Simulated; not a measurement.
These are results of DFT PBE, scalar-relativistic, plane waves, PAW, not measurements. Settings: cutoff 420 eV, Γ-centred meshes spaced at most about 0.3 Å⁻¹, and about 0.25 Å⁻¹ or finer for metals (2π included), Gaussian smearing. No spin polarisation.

Temperature and zero-point effects are left out.

Two relaxed structures of HfSi2:

A.

```
CELL_PARAMETERS angstrom
-1.99485 3.00941 4.06439
1.99485 -3.00941 4.06439
1.99485 3.00941 -4.06439
ATOMIC_POSITIONS crystal
Hf 0.33525 0.58525 0.75000
Hf 0.66475 0.41475 0.25000
Si 0.08865 0.14431 0.94434
Si 0.69997 0.14431 0.55566
Si 0.30003 0.85569 0.44434
Si 0.91134 0.85569 0.05566
```

B.

```
CELL_PARAMETERS angstrom
1.84106 -7.29746 0.00000
1.84106 7.29746 0.00000
0.00000 0.00000 3.65918
ATOMIC_POSITIONS crystal
Hf 0.89452 0.10548 0.75000
Hf 0.10548 0.89452 0.25000
Si 0.25031 0.74969 0.75000
Si 0.74969 0.25031 0.25000
Si 0.44576 0.55424 0.25000
Si 0.55424 0.44576 0.75000
```

Question: Which would you expect to be lower, and how large is the difference?

Answer: B is lower, by 202 meV/atom. A has space group Imma (No. 74), 16.3 Å³/atom and no gap on its mesh; B has space group Cmcm (No. 63), 16.4 Å³/atom and no gap. A and B both hold Si–Si chains. In A, around Hf lie 10 Si at 2.76–2.97 Å and 4 Hf at 3.31–3.34 Å; Si has 2 Si at 2.34–2.44 Å, 2 Si at 2.63 Å and 5 Hf at 2.76–2.97 Å. In B, Hf is surrounded by 8 Si at 2.70–2.80 Å and 2 Si at 2.97 Å; Si on its first site has 4 Si at 2.60 Å and 4 Hf at 2.80 Å; Si on its second site has 2 Si at 2.42 Å, 4 Hf at 2.70 Å and 2 Hf at 2.97 Å. Origin: A, invented; B, reached from a cell as deposited in COD, among other starts.

These runs have no spin–orbit coupling, which can matter for Hf. Cells relaxed within their symmetry can be saddle points.
